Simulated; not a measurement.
K$_{2}$PtCl$_{4}$ from LDA upwards

Start: a database entry of this compound, its volume slightly rescaled.

```xyz
7
Lattice="6.9770 0.0000 0.0000 0.0000 6.9770 0.0000 0.0000 0.0000 4.1030" Properties=species:S:1:pos:R:3 pbc="T T T"
Pt    3.4885    3.4885    2.0515
Cl    5.1421    1.8350    2.0515
Cl    5.1421    5.1421    2.0515
Cl    1.8350    5.1421    2.0515
Cl    1.8350    1.8350    2.0515
K     0.0000    3.4885    0.0000
K     3.4885    0.0000    0.0000
```

Atoms and cell were relaxed at zero pressure with plane-wave PAW DFT (one set of PAW datasets, made under PBE, for all functionals; 420 eV, r2SCAN 500 eV; 4×4×6 Γ-centred mesh, fermi-dirac occupations of width 0.020 eV; no spin polarisation, no spin-orbit coupling, no dispersion correction), keeping the symmetry (P4/mmm, No. 123).

**Question.** Which functional gives the smallest cell, and how wide is the spread?

**Answer.** The relaxed conventional cells:

```json
{"functional": "LDA", "a (Å)": "6.772", "c (Å)": "3.974", "volume (Å³/atom)": "26.04", "formation energy (eV/atom)": "-1.519"}
{"functional": "PBEsol", "a (Å)": "6.964", "c (Å)": "4.118", "volume (Å³/atom)": "28.54", "formation energy (eV/atom)": "-1.391"}
{"functional": "PBE", "a (Å)": "7.135", "c (Å)": "4.255", "volume (Å³/atom)": "30.94", "formation energy (eV/atom)": "-1.387"}
{"functional": "r2SCAN", "a (Å)": "7.034", "c (Å)": "4.126", "volume (Å³/atom)": "29.16", "formation energy (eV/atom)": "-1.584"}
```

LDA gives the smallest volume and PBE the largest, 18.8 % more, the usual order, since LDA overbinds and PBE's gradient terms loosen the lattice. PBEsol lies 9.6 % and r2SCAN 12.0 % over LDA. The formation energies span 0.20 eV an atom, lowest under r2SCAN.

Caveats: each relaxation keeps the start's symmetry, so a distorted cell may lie lower; computed cells are at 0 K with fixed nuclei; no spin-orbit coupling, which moves formation energies of heavy elements; formation energies are at zero smearing against the elements' usual phases under the same functional, gases as free molecules, uncorrected.

Timing: 5 timed runs behind this (inputs of 7 atoms) took 13 to 36 s of wall time each (median 18 s), on 2 threads of Intel Xeon 6975P-C (Granite Rapids). Launch command: `dft run input.yaml --threads 2 --pin off --max-ram 5632MiB --backend cpu --events-out ev --progress --plain --runs-dir out`. The hosts were shared with other jobs. The program was a development build.
